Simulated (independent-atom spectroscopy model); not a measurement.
**RbCuO₂: microprobe k-ratios**

Material: RbCuO₂, density 3.854 g/cm³ (from a cell in the Crystallography Open Database). Simulated microprobe data: single-scattering Monte Carlo (8000 tracks, Dirac elastic cross sections, Joy-Luo stopping), k-ratios against notional pure-element standards, absorption on the way out, no fluorescence or Coster-Kronig feeding. H to Be give no line. Absorption of lines under 1 keV comes from tables that are poor there, so their k-ratios are uncertain by tens of per cent; lines near an edge of the matrix are ill-defined too.

Beam 15 keV at normal incidence, take-off angle 52.5°.

```csv
line,mass share (%),k-ratio,k / mass fraction,escaping fraction,mean depth (nm)
Rb Lα,47.2,0.370,0.78,0.70,460
Cu Kα,35.1,0.343,0.98,0.99,290
O Kα,17.7,0.0796,0.45,0.26,500
```

Run: 0.59 s of CPU time on 1 thread of Intel(R) Xeon(R) Processor @ 2.60GHz (shared host), peak memory 0.87 GiB. The time includes the standards where they had not yet been cached.
